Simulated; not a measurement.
# SnAu (Yuanjiangite): relaxation of cell and atoms with revPBE+D4

SnAu (Yuanjiangite):

```
Au Sn
1.0
     4.31400    0.00000    0.00000
    -2.15700    3.73603    0.00000
     0.00000    0.00000    5.51200
Au Sn
2 2
Direct
  0.00000 0.00000 0.50000
  0.00000 0.00000 0.00000
  0.66667 0.33333 0.75000
  0.33333 0.66667 0.25000
```

| Item | Value |
| --- | --- |
| Program | unnamed code |
| Task | relaxation of cell and atoms |
| Functional | revPBE |
| Dispersion | D4 |
| Potentials or basis | built-in PAW |
| Cutoff | 420 eV (not typed: the program's choice for these potentials) |
| k mesh | 7 × 7 × 5 |
| Occupations | fermi-dirac, width 0.05 eV |
| Spin | no spin polarisation |

* Relaxed volume: 22.81 Å³/atom
* Relaxed cell: a = 4.328 Å, b = 4.328 Å, c = 5.624 Å, α = 90.00°, β = 90.00°, γ = 120.00°
* Space group after relaxing (to 0.05 Å): P6_3/mmc (No. 194)
* Energy gained by relaxing: 6.1 meV/atom
* Ionic steps: 5
* Pressure after relaxing: 0.0 GPa

Step by step:
```tsv
step	energy change (eV)	largest force (eV/Å)	volume (Å³)
1	0.0000	0.0000	88.84
2	0.0020	0.0000	94.22
3	-0.0231	0.0000	91.49
4	-0.0233	0.0000	91.24
5	-0.0243	0.0000	91.24
```

Final structure:
```yaml
crystal:
  lattice:
    - [4.32841, 0.00000, 0.00000]
    - [-2.16420, 3.74851, 0.00000]
    - [0.00000, 0.00000, 5.62355]
  atoms:
    - { symbol: Au, position: [0.00000, 0.00000, 0.50000] }
    - { symbol: Au, position: [0.00000, 0.00000, 0.00000] }
    - { symbol: Sn, position: [0.66667, 0.33333, 0.75000] }
    - { symbol: Sn, position: [0.33333, 0.66667, 0.25000] }
```

Run time: 9.8 s on 2 threads of AMD EPYC 7R43 64-Core Processor (Zen 3), with other jobs on the host, peak memory 0.45 GiB.

Caveat: the plane-wave basis is chosen anew once the cell has moved, so the energies of steps on either side of that aren't comparable; the PAW data sets come from PBE, with cores solved anew for the run's functional, which leaves a small shift of forces and pressure. Zero-point motion and thermal expansion aren't in these numbers.
